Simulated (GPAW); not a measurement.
Runs of GPAW 26.7.0 on TaW. It takes space group Cmmm (No. 65, orthorhombic). The conventional cell has a = 3.228 Å, b = 4.614 Å, c = 4.521 Å, α = 90.00°, β = 90.00°, γ = 90.00°. W (site symmetry mmm) is surrounded by 4 Ta at 2.78 Å and 4 W at 2.82 Å. Ta (site symmetry mmm) is surrounded by 4 W at 2.78 Å and 4 Ta at 2.82 Å. The cell comes from a database or a generator and needn't be the stable form of this composition.

```tsv
task	level	potentials or basis	cell	k mesh	optimizer	fmax	max steps	convergence	gap on the mesh (eV)	pressure (GPa)	V0 of scaled cells (Å³/atom)	relaxed volume (Å³/atom)	B0 (GPa)
relaxation of cell and atoms	PBEsol	PAW data sets generated in the run's folder for this functional, pw	relaxed	7 × 7 × 5	BFGS	0.02 eV/Å	60	density=1e-05 forces=0.0001	none	0.1	-	(b)	-
equation of state	PBEsol	PAW data sets generated in the run's folder for this functional, pw	as given	10 × 10 × 6	-	-	-	-	-	-	16.52	-	264
equation of state	LDA	the program's PAW data sets (release 1.2.1) made for this functional, pw	as given	8 × 8 × 5	-	-	-	-	-	-	16.15	-	(a)
relaxation of cell and atoms	PBEsol+D3(BJ)+ATM	PAW data sets generated in the run's folder for this functional, pw	relaxed	7 × 7 × 5	BFGS	0.02 eV/Å	60	density=1e-05 forces=0.0001	none	-0.1	-	16.17	-
relaxation of cell and atoms	PBEsol+D3(BJ)	PAW data sets generated in the run's folder for this functional, pw	relaxed	7 × 7 × 5	BFGS	0.02 eV/Å	60	density=1e-05 forces=0.0001	none	0.0	-	16.07	-
```

Alike in all rows: no spin polarisation; cutoff (eV) 600; smearing fermi-dirac 0.05 eV.

Task: Estimate the missing entries.

Result: (a) 274; (b) 16.52.

Caveats: the real-space grid changes only in steps as the cell moves (some runs); the cell was scaled at fixed shape and fractional positions, which overstates the stiffness of a crystal with free parameters, most of all of layers and chains (some runs); pairwise dispersion overbinds metals, which lowers pressure and volume (some runs).

A k mesh can miss the band edges, and the runs leave out spin-orbit coupling on Ta, W.

A gap of «none» marks a metal or a gap under the smearing width.

Not every run made on this cell is shown here.

Cost: 5 timed runs behind this (inputs of 2 atoms) took 52 s to 8.3 min of wall time each (median 64 s), on one thread of various Arm Neoverse and Intel Xeon processors. Among them: PBEsol cell relaxation, 52 s; PBEsol+D3(BJ) cell relaxation, 64 s; LDA equation of state, 3.3 min; PBEsol equation of state, 8.3 min. This isn't a like-for-like benchmark. The hosts were shared, so the times are rough.
